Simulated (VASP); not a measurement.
Here is a VASP 6.6.1 calculation.

INCAR

```
SYSTEM = Bi2Te2Se
  PREC = Accurate
  ENCUT = 520
  EDIFF = 1E-7
  ISMEAR = -1
  SIGMA = 0.05
  LREAL = .False.
  LASPH = .True.
  NELM = 60
  ALGO = Normal
  ISIF = 2
  LWAVE = .False.
  LCHARG = .True.
  LDIPOL = .True.
  IDIPOL = 3
  DIPOL = 0.5 0.5 0.500
  GGA = PE
  LELF = .True.
  LVHAR = .True.
  LVACPOTAV = .True.
  NBANDS = 59
```

The input KPOINTS:

```
Automatic mesh
0
Gamma
  7 7 1
  0 0 0
```

File POSCAR:

```
Bi2Te2Se
1.0
    4.3219375235      0.0000000000      0.0000000000
   -2.1609687617      3.7429076889      0.0000000000
    0.0000000000      0.0000000000     32.8094743886
Te Bi Se
4 4 2
Direct
    0.0000000000      0.0000000000      0.2285925069
    0.3333333333      0.6666666667      0.4487698571
    0.6666666667      0.3333333333      0.5512301429
    0.0000000000      0.0000000000      0.7714074931
    0.3333333333      0.6666666667      0.2821667735
    0.0000000000      0.0000000000      0.3951955905
    0.0000000000      0.0000000000      0.6048044095
    0.6666666667      0.3333333333      0.7178332265
    0.6666666667      0.3333333333      0.3386811820
    0.3333333333      0.6666666667      0.6613188180
```

Potentials or basis: VASP PAW PBE potentials, release 64 (Te, Bi_d, Se).

The run is started by

```sh
$ cat potpaw_PBE.64/Te/POTCAR potpaw_PBE.64/Bi_d/POTCAR potpaw_PBE.64/Se/POTCAR > POTCAR
$ mpirun -np 1 vasp_std > vasp.out
```

(1) What does it give for the largest force?

(2) Estimate the band gap on the k mesh.

(3) Estimate the ionisation potential of the upper face.

## Answers

(1) 0.161 eV/Å.

(2) 0.73 eV, direct.

(3) 5.40 eV.

Caveat: spin-orbit coupling is left out, which as a rule narrows the gap of such compounds by several tenths of an eV.

Time and hardware: the PBE single point behind this (10 atoms in its input) needed 6.7 min (wall time) on one MPI rank of Intel Xeon Platinum 8488C (Sapphire Rapids). The host was shared, so the time is rough.
